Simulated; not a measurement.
CaGaSiH (started from an entry of an open crystallographic database) with hydrogen sites as listed, relaxed with r2SCAN: 4 runs in a plane-wave code, each a calculation of independent-particle optics. Space group P3m1 (No. 156), trigonal; conventional cell a = 4.068 Å, c = 4.751 Å, 17.02 Å³ an atom. Ca is surrounded by 3 H at 2.38 Å and 6 Si at 3.14–3.56 Å; Ga is surrounded by 1 H at 1.73 Å and 3 Si at 2.42 Å; Si is surrounded by 3 Ga at 2.42 Å and 6 Ca at 3.14–3.56 Å; H is surrounded by 1 Ga at 1.73 Å and 3 Ca at 2.38 Å. The values are computed, spin-unpolarised, and not measurements.

```yaml
crystal:
  lattice:
    - [4.06798, 0.00000, 0.00000]
    - [-2.03399, 3.52297, 0.00000]
    - [0.00000, 0.00000, 4.75086]
  atoms:
    - { symbol: Ca, position: [0.33333, 0.66667, 0.99974] }
    - { symbol: Ga, position: [0.00000, 0.00000, 0.55697] }
    - { symbol: Si, position: [0.66667, 0.33333, 0.43751] }
    - { symbol: H, position: [0.00000, 0.00000, 0.92128] }
```

On meshes this coarse, single peaks can be features of the mesh. No local fields, no excitons; the zone sum runs over the cells of the mesh, and ε∞ includes the bands left out of the spectrum. Up to four peaks are listed, those above 15 % of the tallest and inside the complete range; the four can differ from row to row. Rows marked drawn have settings drawn at random (some not listed).

```tsv
functional	k mesh	broadening (eV)	scissors (eV)	range (eV)	settings	direct gap on the mesh before scissors (eV)	ε∞ xx	ε∞ yy	ε∞ zz	complete up to (eV)	tallest peaks of mean ε₂ (eV)
PBE	6×6×4	0.1	0.00	0–12	chosen	1.31	16.88	16.88	14.37	12.0	2.55 4.60 5.05 5.40
r2SCAN	6×6×4	0.1	0.00	0–12	chosen	1.54	14.21	14.21	11.96	12.0	2.90 5.05 5.55 5.95
PBEsol	6×6×4	0.03	2.50	0.5–10	drawn	1.26	9.91	9.91	8.76	10.0	5.00 7.20
```

Question: Estimate from these rows what the further settings give.
```tsv
functional	k mesh	broadening (eV)	scissors (eV)	range (eV)	settings
PBE	6×6×4	0.1	0.51 (to HSE06)	0–12	chosen
```

Answer:
```
functional  k mesh  broadening (eV)    scissors (eV)  range (eV)  settings  direct gap on the mesh before scissors (eV)  ε∞ xx  ε∞ yy  ε∞ zz  complete up to (eV)  tallest peaks of mean ε₂ (eV)
       PBE   6×6×4              0.1  0.51 (to HSE06)        0–12    chosen                                         1.31  14.51  14.51  12.42                 12.0            3.05 5.10 5.55 5.90
```

The fundamental gap is indirect (0.26 eV with PBE on 6×6×4); the table holds the direct one.

Timing: 4 timed runs behind this (inputs of 4 atoms) needed 47 to 98 s of wall time each, on 4 threads of Arm Neoverse N1. Launch command: `dft run input.yaml --threads 4 --pin off --max-ram 3686MiB --backend cpu --events-out ev --progress --plain --runs-dir out`. The hosts were shared, so the times are rough. The program was a development build.
